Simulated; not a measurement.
CsI: input, output and frames of a trajectory

All numbers below come from an electronic-structure code, DFT PBE, scalar-relativistic, plane waves, PAW. The runs took a 420 eV cutoff, a Γ-centred 1×1×1 mesh and Fermi–Dirac smearing (0.1 eV). The mesh is coarse. No spin polarisation.

16 atoms, starting at 1.04 times the perfect crystal's volume (space group Pm-3m, the cell as given, not relaxed at this level); Nosé–Hoover thermostat at 1200 K, fixed cell; 100 steps of 3 fs. The run is short and not equilibrated.

Self-consistency was reached.

Command:
```bash
dft run input.yaml --threads 4 --pin off --max-ram 5120MiB --backend cpu --events-out ev --progress --plain --runs-dir out
```

Input:
```yaml
crystal:
  lattice:
    - [0.0, 0.0, 9.2535900989]
    - [9.2535900989, 0.0, 0.0]
    - [0.0, 9.2535900989, 0.0]
  atoms:
    - { symbol: Cs, position: [0.0, 0.0, 0.0] }
    - { symbol: Cs, position: [0.5, 0.0, 0.0] }
    - { symbol: Cs, position: [0.0, 0.0, 0.5] }
    - { symbol: Cs, position: [0.5, 0.0, 0.5] }
    - { symbol: Cs, position: [0.0, 0.5, 0.0] }
    - { symbol: Cs, position: [0.5, 0.5, 0.0] }
    - { symbol: Cs, position: [0.0, 0.5, 0.5] }
    - { symbol: Cs, position: [0.5, 0.5, 0.5] }
    - { symbol: I, position: [0.25, 0.25, 0.25] }
    - { symbol: I, position: [0.75, 0.25, 0.25] }
    - { symbol: I, position: [0.25, 0.25, 0.75] }
    - { symbol: I, position: [0.75, 0.25, 0.75] }
    - { symbol: I, position: [0.25, 0.75, 0.25] }
    - { symbol: I, position: [0.75, 0.75, 0.25] }
    - { symbol: I, position: [0.25, 0.75, 0.75] }
    - { symbol: I, position: [0.75, 0.75, 0.75] }
basis:
  ecutwfc: 420
kpoints:
  mp_grid: { grid: [1, 1, 1], shift: [0.0, 0.0, 0.0] }
hamiltonian:
  xc: pbe
scf:
  occupations: { method: fermi_dirac, width: 0.1034 }
  lower_state_search: "off"
  convergence: { dr2_threshold: 1.0e-07 }
output:
  forces: true
  stress: true
md:
  timestep: 3.0
  n_steps: 100
  ensemble: nvt_nose_hoover
  temperature: 1200.0
  initial_velocities: maxwell_boltzmann
  seed: 21282
```

Output (its end):
```
...
SCF converged after 6 iterations
Free energy (F): -105490.065617 eV
Harris-Foulkes:  -105490.065617 eV  (|F-HF|=6.11e-9)
Internal energy: -105490.065615 eV  (E = F + TS)
E sigma→0 (E₀):  -105490.065616 eV
Entropy (-TS):   -0.000002 eV (-0.000 meV/atom)
Fermi energy:    5.680531 eV
--- Per-component energies (eV) ---
  E_band       = -3532.927896
  E_kinetic    = 2669.241939
  E_local      = -21184.489616  (includes V_loc(G=0)·N_el)
  E_nonlocal   = -478.294073
  E_hartree    = 10513.613428
  E_xc         = -2430.045748
  E_vxc        = -2055.212138  (∫ρ·V_xc dr)
  E_paw        = -79071.412985  (= ΣΔE_a)
  E_vpaw       = -3511.399919  (= ΣTr[D̂ρ^β])
  E_aug_tail   = -0.000090  (compensation charges beyond the density's cutoff)
  E_ewald      = -15508.678471
  E_smearing   = -0.000002  (= −TS)
  E_closure    = -0.000000  (closes the sum)
  Σ components = -105490.065617   (vs F -105490.065617, Δ=0.00e0)
--- Forces (eV/Å), atoms counted from 1 ---
  atom   1  Cs    -0.21784686     0.06596174     0.70134590
  atom   2  Cs    -0.29412022     0.20222291    -0.21802617
  atom   3  Cs    -0.43440737     0.16734821     0.28119217
  atom   4  Cs    -0.10868084    -0.12688060    -0.00645848
  atom   5  Cs     0.19385853     0.34449704     0.50256675
  atom   6  Cs     0.19120970    -0.31712100    -0.34780155
  atom   7  Cs    -0.14582442     0.14665436    -0.24382869
  atom   8  Cs    -0.20488981     0.04194996    -0.16924917
  atom   9  I     -0.07997906    -0.40790446     0.00346863
  atom  10  I      0.21327927     0.12911349    -0.25245377
  atom  11  I     -0.30916699     0.19504595     0.45942278
  atom  12  I     -0.43637078    -0.34819679    -0.60376590
  atom  13  I      0.63308960    -0.62268176     0.10064429
  atom  14  I      0.80011776     0.03782622    -0.18276931
  atom  15  I      0.64191206     0.42413257     0.54603337
  atom  16  I     -0.44225584     0.06807588    -0.57034507
  max |Σ_I F_I| component: 7.53e-5 eV/Å
--- Stress (GPa, compression-positive) ---
        3.190373       0.211761      -0.240998
        0.211761       2.692130       0.178747
       -0.240998       0.178747       2.929282
  P = ⅓ Tr σ = 2.9373 GPa (29.373 kbar)
--- MD trajectory: 100 steps, t = 0.0 → 300.0 fs ---
  final state: T = 910.0 K   F+E_penalty+E_count = -105490.06561697 eV   E_kin = 1.764465 eV
  conserved energy: peak-to-peak 6.595e-4 eV (4.122e-5 eV/atom) over 300.0 fs
```

Frames along the run (Å, eV/Å; dE is the potential energy from the first frame):

```xyz
16
Lattice="0.000 0.000 9.254 9.254 0.000 0.000 0.000 9.254 0.000" Properties=species:S:1:pos:R:3:forces:R:3 pbc="T T T" time_fs=0.00 dE_eV=0.0000 T_K=1200
Cs    0.000    0.000    0.000    0.000    0.000    0.000
Cs    0.000    0.000    4.627    0.000    0.000    0.000
Cs    0.000    4.627    0.000    0.000    0.000    0.000
Cs    0.000    4.627    4.627    0.000    0.000    0.000
Cs    4.627    0.000    0.000    0.000    0.000    0.000
Cs    4.627    0.000    4.627    0.000    0.000    0.000
Cs    4.627    4.627    0.000    0.000    0.000    0.000
Cs    4.627    4.627    4.627    0.000    0.000    0.000
I     2.313    2.313    2.313    0.000    0.000    0.000
I     2.313    2.313    6.940    0.000    0.000    0.000
I     2.313    6.940    2.313    0.000    0.000    0.000
I     2.313    6.940    6.940    0.000    0.000    0.000
I     6.940    2.313    2.313    0.000    0.000    0.000
I     6.940    2.313    6.940    0.000    0.000    0.000
I     6.940    6.940    2.313    0.000    0.000    0.000
I     6.940    6.940    6.940    0.000    0.000    0.000
16
Lattice="0.000 0.000 9.254 9.254 0.000 0.000 0.000 9.254 0.000" Properties=species:S:1:pos:R:3:forces:R:3 pbc="T T T" time_fs=24.00 dE_eV=0.0981 T_K=1150
Cs   -0.038   -0.007    0.026    0.049    0.050   -0.151
Cs   -0.071    0.019    4.419    0.063   -0.024    0.282
Cs    0.108    4.692    0.038   -0.085   -0.071   -0.103
Cs    0.007    4.691    4.571   -0.019   -0.074    0.120
Cs    4.692   -0.028    0.060   -0.044    0.025   -0.115
Cs    4.517    0.016    4.558    0.059    0.039    0.128
Cs    4.585    4.615    0.006    0.063   -0.022   -0.055
Cs    4.614    4.709    4.628    0.034   -0.074    0.053
I     2.251    2.358    2.387    0.077    0.015   -0.069
I     2.316    2.269    6.979   -0.022    0.016    0.032
I     2.311    6.937    2.359    0.048    0.025   -0.089
I     2.347    6.961    6.895    0.030   -0.018    0.061
I     6.968    2.147    2.398   -0.110    0.163   -0.114
I     6.865    2.342    6.946    0.008   -0.016    0.036
I     7.013    6.937    2.312   -0.105   -0.094   -0.044
I     7.042    6.853    6.948   -0.048    0.060    0.028
16
Lattice="0.000 0.000 9.254 9.254 0.000 0.000 0.000 9.254 0.000" Properties=species:S:1:pos:R:3:forces:R:3 pbc="T T T" time_fs=45.00 dE_eV=0.3638 T_K=1018
Cs   -0.070   -0.012    0.043    0.103    0.086   -0.287
Cs   -0.131    0.034    4.247    0.304   -0.182    0.659
Cs    0.199    4.748    0.068   -0.141   -0.116   -0.196
Cs    0.013    4.746    4.526   -0.036   -0.131    0.221
Cs    4.747   -0.052    0.108   -0.087    0.037   -0.214
Cs    4.423    0.032    4.502    0.094    0.084    0.232
Cs    4.550    4.604    0.010    0.106   -0.032   -0.103
Cs    4.604    4.779    4.631    0.070   -0.132    0.094
I     2.199    2.398    2.448    0.146    0.031   -0.132
I     2.317    2.231    7.015   -0.039    0.028    0.075
I     2.311    6.935    2.396    0.088    0.048   -0.177
I     2.377    6.980    6.857    0.052   -0.037    0.119
I     6.989    2.007    2.469   -0.358    0.448   -0.315
I     6.799    2.366    6.952    0.004   -0.037    0.064
I     7.073    6.932    2.310   -0.224   -0.199   -0.104
I     7.129    6.779    6.957   -0.081    0.104    0.067
16
Lattice="0.000 0.000 9.254 9.254 0.000 0.000 0.000 9.254 0.000" Properties=species:S:1:pos:R:3:forces:R:3 pbc="T T T" time_fs=69.00 dE_eV=0.8711 T_K=778
Cs   -0.103   -0.015    0.052    0.165    0.119   -0.426
Cs   -0.186    0.043    4.076    0.872   -0.561    1.238
Cs    0.299    4.806    0.095   -0.197   -0.160   -0.290
Cs    0.018    4.803    4.482   -0.050   -0.191    0.323
Cs    4.807   -0.078    0.156   -0.143    0.040   -0.317
Cs    4.318    0.053    4.447    0.132    0.141    0.340
Cs    4.514    4.590    0.010    0.149   -0.038   -0.138
Cs    4.596    4.853    4.639    0.119   -0.194    0.121
I     2.146    2.445    2.514    0.210    0.041   -0.201
I     2.318    2.188    7.059   -0.061    0.038    0.124
I     2.314    6.934    2.430    0.127    0.072   -0.279
I     2.414    6.999    6.819    0.062   -0.054    0.184
I     6.996    1.867    2.536   -0.896    0.990   -0.683
I     6.724    2.392    6.961    0.004   -0.071    0.081
I     7.133    6.917    2.303   -0.372   -0.329   -0.189
I     7.226    6.698    6.969   -0.120    0.158    0.111
16
Lattice="0.000 0.000 9.254 9.254 0.000 0.000 0.000 9.254 0.000" Properties=species:S:1:pos:R:3:forces:R:3 pbc="T T T" time_fs=93.00 dE_eV=1.3589 T_K=575
Cs   -0.129   -0.012    0.042    0.201    0.149   -0.510
Cs   -0.205    0.029    3.953    1.363   -0.837    1.637
Cs    0.393    4.860    0.111   -0.249   -0.205   -0.353
Cs    0.021    4.853    4.452   -0.053   -0.249    0.396
Cs    4.862   -0.103    0.191   -0.205    0.025   -0.407
Cs    4.217    0.081    4.406    0.189    0.201    0.428
Cs    4.483    4.574    0.005    0.193   -0.042   -0.139
Cs    4.592    4.922    4.651    0.180   -0.257    0.115
I     2.100    2.495    2.572    0.242    0.040   -0.255
I     2.315    2.145    7.109   -0.092    0.040    0.159
I     2.324    6.937    2.454    0.157    0.084   -0.365
I     2.454    7.016    6.788    0.047   -0.057    0.242
I     6.963    1.766    2.574   -1.335    1.412   -0.907
I     6.647    2.415    6.975    0.020   -0.112    0.077
I     7.178    6.887    2.287   -0.489   -0.414   -0.265
I     7.320    6.622    6.986   -0.166    0.220    0.146
16
Lattice="0.000 0.000 9.254 9.254 0.000 0.000 0.000 9.254 0.000" Properties=species:S:1:pos:R:3:forces:R:3 pbc="T T T" time_fs=114.00 dE_eV=1.4781 T_K=586
Cs   -0.146   -0.004    0.016    0.192    0.173   -0.506
Cs   -0.177   -0.012    3.896    1.144   -0.603    1.508
Cs    0.470    4.902    0.112   -0.292   -0.248   -0.374
Cs    0.023    4.890    4.437   -0.044   -0.296    0.421
Cs    4.906   -0.125    0.209   -0.267   -0.011   -0.480
Cs    4.130    0.114    4.382    0.263    0.246    0.485
Cs    4.462    4.557   -0.005    0.233   -0.042   -0.109
Cs    4.595    4.975    4.667    0.241   -0.312    0.081
I     2.067    2.543    2.616    0.238    0.031   -0.286
I     2.309    2.108    7.162   -0.127    0.039    0.169
I     2.338    6.943    2.462    0.181    0.075   -0.414
I     2.493    7.030    6.768    0.009   -0.047    0.284
I     6.886    1.724    2.578   -1.083    1.258   -0.693
I     6.577    2.433    6.990    0.051   -0.148    0.050
I     7.201    6.845    2.263   -0.523   -0.400   -0.297
I     7.401    6.561    7.008   -0.217    0.285    0.161
16
Lattice="0.000 0.000 9.254 9.254 0.000 0.000 0.000 9.254 0.000" Properties=species:S:1:pos:R:3:forces:R:3 pbc="T T T" time_fs=138.00 dE_eV=1.3948 T_K=764
Cs   -0.160    0.013   -0.037    0.135    0.183   -0.404
Cs   -0.098   -0.087    3.886    0.373   -0.068    1.055
Cs    0.555    4.944    0.099   -0.329   -0.298   -0.347
Cs    0.022    4.925    4.437   -0.023   -0.330    0.391
Cs    4.949   -0.153    0.211   -0.339   -0.089   -0.561
Cs    4.033    0.165    4.372    0.361    0.273    0.523
Cs    4.445    4.536   -0.022    0.275   -0.031   -0.035
Cs    4.609    5.029    4.689    0.309   -0.368    0.008
I     2.036    2.603    2.659    0.199    0.004   -0.298
I     2.296    2.063    7.234   -0.163    0.042    0.146
I     2.363    6.953    2.454    0.217    0.044   -0.429
I     2.541    7.045    6.756   -0.055   -0.026    0.314
I     6.747    1.724    2.553   -0.314    0.766   -0.229
I     6.492    2.449    7.010    0.114   -0.190   -0.014
I     7.208    6.775    2.220   -0.461   -0.279   -0.269
I     7.491    6.496    7.041   -0.299    0.367    0.150
16
Lattice="0.000 0.000 9.254 9.254 0.000 0.000 0.000 9.254 0.000" Properties=species:S:1:pos:R:3:forces:R:3 pbc="T T T" time_fs=162.00 dE_eV=1.3898 T_K=914
Cs   -0.170    0.039   -0.112    0.032    0.149   -0.222
Cs    0.006   -0.173    3.921   -0.264    0.264    0.681
Cs    0.634    4.977    0.070   -0.337   -0.344   -0.257
Cs    0.021    4.949    4.453   -0.004   -0.328    0.293
Cs    4.982   -0.188    0.189   -0.380   -0.182   -0.604
Cs    3.942    0.233    4.385    0.452    0.255    0.524
Cs    4.438    4.510   -0.042    0.300    0.000    0.079
Cs    4.637    5.073    4.714    0.354   -0.399   -0.087
I     2.010    2.670    2.692    0.134   -0.049   -0.289
I     2.275    2.016    7.320   -0.164    0.072    0.076
I     2.401    6.966    2.426    0.258    0.016   -0.389
I     2.592    7.061    6.757   -0.121   -0.006    0.315
I     6.577    1.760    2.515    0.260    0.454    0.079
I     6.404    2.457    7.033    0.212   -0.241   -0.121
I     7.195    6.686    2.161   -0.315   -0.113   -0.175
I     7.577    6.442    7.085   -0.416    0.453    0.098
16
Lattice="0.000 0.000 9.254 9.254 0.000 0.000 0.000 9.254 0.000" Properties=species:S:1:pos:R:3:forces:R:3 pbc="T T T" time_fs=186.00 dE_eV=1.4976 T_K=962
Cs   -0.179    0.074   -0.203   -0.130    0.048    0.014
Cs    0.108   -0.254    3.989   -0.588    0.365    0.442
Cs    0.704    4.998    0.027   -0.306   -0.379   -0.108
Cs    0.019    4.960    4.483   -0.002   -0.292    0.152
Cs    5.002   -0.233    0.140   -0.347   -0.230   -0.546
Cs    3.864    0.316    4.421    0.529    0.194    0.479
Cs    4.444    4.483   -0.060    0.293    0.052    0.217
Cs    4.683    5.103    4.737    0.353   -0.388   -0.179
I     1.989    2.739    2.715    0.067   -0.125   -0.265
I     2.245    1.968    7.416   -0.082    0.159   -0.051
I     2.454    6.981    2.379    0.268    0.035   -0.283
I     2.642    7.077    6.772   -0.167   -0.001    0.266
I     6.406    1.820    2.477    0.482    0.316    0.167
I     6.319    2.455    7.051    0.336   -0.302   -0.261
I     7.166    6.585    2.089   -0.142    0.017   -0.040
I     7.650    6.405    7.136   -0.564    0.530   -0.005
16
Lattice="0.000 0.000 9.254 9.254 0.000 0.000 0.000 9.254 0.000" Properties=species:S:1:pos:R:3:forces:R:3 pbc="T T T" time_fs=207.00 dE_eV=1.6398 T_K=956
Cs   -0.191    0.107   -0.286   -0.338   -0.096    0.248
Cs    0.181   -0.316    4.066   -0.687    0.352    0.283
Cs    0.757    5.004   -0.015   -0.259   -0.391    0.045
Cs    0.017    4.961    4.516   -0.020   -0.247    0.034
Cs    5.007   -0.282    0.077   -0.260   -0.201   -0.397
Cs    3.811    0.400    4.470    0.582    0.122    0.405
Cs    4.459    4.460   -0.069    0.261    0.102    0.325
Cs    4.737    5.117    4.752    0.309   -0.341   -0.238
I     1.973    2.798    2.726    0.019   -0.200   -0.236
I     2.215    1.931    7.501    0.085    0.295   -0.199
I     2.511    6.997    2.325    0.221    0.102   -0.140
I     2.681    7.092    6.795   -0.185   -0.018    0.173
I     6.266    1.886    2.448    0.511    0.210    0.123
I     6.253    2.442    7.058    0.448   -0.352   -0.385
I     7.135    6.493    2.023    0.002    0.090    0.089
I     7.697    6.390    7.182   -0.689    0.574   -0.130
16
Lattice="0.000 0.000 9.254 9.254 0.000 0.000 0.000 9.254 0.000" Properties=species:S:1:pos:R:3:forces:R:3 pbc="T T T" time_fs=231.00 dE_eV=1.8289 T_K=930
Cs   -0.220    0.142   -0.374   -0.609   -0.277    0.501
Cs    0.241   -0.376    4.169   -0.667    0.287    0.118
Cs    0.810    4.995   -0.064   -0.222   -0.359    0.194
Cs    0.014    4.951    4.556   -0.056   -0.197   -0.054
Cs    5.004   -0.348   -0.014   -0.131   -0.101   -0.161
Cs    3.771    0.503    4.544    0.608    0.039    0.287
Cs    4.488    4.436   -0.067    0.207    0.138    0.382
Cs    4.813    5.119    4.761    0.214   -0.255   -0.269
I     1.954    2.859    2.729   -0.019   -0.284   -0.193
I     2.183    1.899    7.594    0.346    0.474   -0.362
I     2.588    7.019    2.256    0.104    0.198    0.051
I     2.720    7.109    6.829   -0.198   -0.067    0.011
I     6.121    1.974    2.418    0.492    0.054    0.028
I     6.195    2.412    7.050    0.553   -0.375   -0.485
I     7.098    6.387    1.948    0.151    0.151    0.235
I     7.724    6.396    7.231   -0.774    0.573   -0.285
16
Lattice="0.000 0.000 9.254 9.254 0.000 0.000 0.000 9.254 0.000" Properties=species:S:1:pos:R:3:forces:R:3 pbc="T T T" time_fs=255.00 dE_eV=2.0067 T_K=917
Cs   -0.276    0.167   -0.444   -0.741   -0.343    0.659
Cs    0.275   -0.426    4.282   -0.560    0.225   -0.024
Cs    0.856    4.972   -0.106   -0.247   -0.249    0.272
Cs    0.009    4.933    4.596   -0.094   -0.158   -0.076
Cs    4.995   -0.420   -0.115    0.005    0.038    0.091
Cs    3.755    0.612    4.634    0.564   -0.049    0.130
Cs    4.526    4.418   -0.048    0.136    0.135    0.309
Cs    4.901    5.111    4.758    0.085   -0.151   -0.262
I     1.933    2.911    2.724   -0.045   -0.353   -0.137
I     2.165    1.886    7.675    0.511    0.544   -0.426
I     2.673    7.051    2.187   -0.050    0.257    0.231
I     2.751    7.123    6.865   -0.239   -0.148   -0.196
I     5.993    2.067    2.388    0.496   -0.134   -0.032
I     6.158    2.365    7.021    0.624   -0.320   -0.492
I     7.066    6.284    1.880    0.302    0.219    0.369
I     7.717    6.427    7.270   -0.748    0.487   -0.415
16
Lattice="0.000 0.000 9.254 9.254 0.000 0.000 0.000 9.254 0.000" Properties=species:S:1:pos:R:3:forces:R:3 pbc="T T T" time_fs=276.00 dE_eV=2.1495 T_K=923
Cs   -0.352    0.179   -0.486   -0.605   -0.218    0.696
Cs    0.287   -0.464    4.384   -0.434    0.197   -0.125
Cs    0.889    4.941   -0.136   -0.323   -0.082    0.286
Cs    0.001    4.911    4.630   -0.114   -0.137   -0.053
Cs    4.986   -0.486   -0.205    0.115    0.177    0.299
Cs    3.761    0.710    4.720    0.444   -0.149   -0.056
Cs    4.566    4.406   -0.021    0.037    0.120    0.113
Cs    4.985    5.099    4.746   -0.045   -0.058   -0.230
I     1.913    2.944    2.715   -0.063   -0.392   -0.076
I     2.166    1.895    7.734    0.450    0.422   -0.372
I     2.749    7.090    2.131   -0.184    0.255    0.358
I     2.771    7.131    6.891   -0.318   -0.240   -0.397
I     5.894    2.147    2.361    0.541   -0.334   -0.015
I     6.148    2.309    6.976    0.682   -0.192   -0.399
I     7.048    6.198    1.831    0.452    0.302    0.470
I     7.684    6.474    7.291   -0.634    0.328   -0.499
16
Lattice="0.000 0.000 9.254 9.254 0.000 0.000 0.000 9.254 0.000" Properties=species:S:1:pos:R:3:forces:R:3 pbc="T T T" time_fs=300.00 dE_eV=2.3780 T_K=910
Cs   -0.467    0.185   -0.508   -0.218    0.066    0.701
Cs    0.283   -0.501    4.502   -0.294    0.202   -0.218
Cs    0.915    4.901   -0.160   -0.434    0.167    0.281
Cs   -0.014    4.878    4.668   -0.109   -0.127   -0.006
Cs    4.981   -0.557   -0.300    0.194    0.344    0.503
Cs    3.784    0.822    4.821    0.191   -0.317   -0.348
Cs    4.615    4.396    0.016   -0.146    0.147   -0.244
Cs    5.083    5.081    4.723   -0.205    0.042   -0.169
I     1.885    2.969    2.700   -0.080   -0.408    0.003
I     2.186    1.921    7.789    0.213    0.129   -0.252
I     2.832    7.146    2.080   -0.309    0.195    0.459
I     2.781    7.130    6.906   -0.436   -0.348   -0.604
I     5.798    2.229    2.327    0.633   -0.623    0.101
I     6.164    2.236    6.907    0.800    0.038   -0.183
I     7.045    6.108    1.793    0.642    0.424    0.546
I     7.617    6.543    7.294   -0.442    0.068   -0.570
```

Wall time of the runs with 16 atoms in the input: PBE single point, 1.3 s; PBE dynamics run, 68 s. They ran on 4 threads (processor not recorded). Each time covers all that its run computed. The program was a development build.
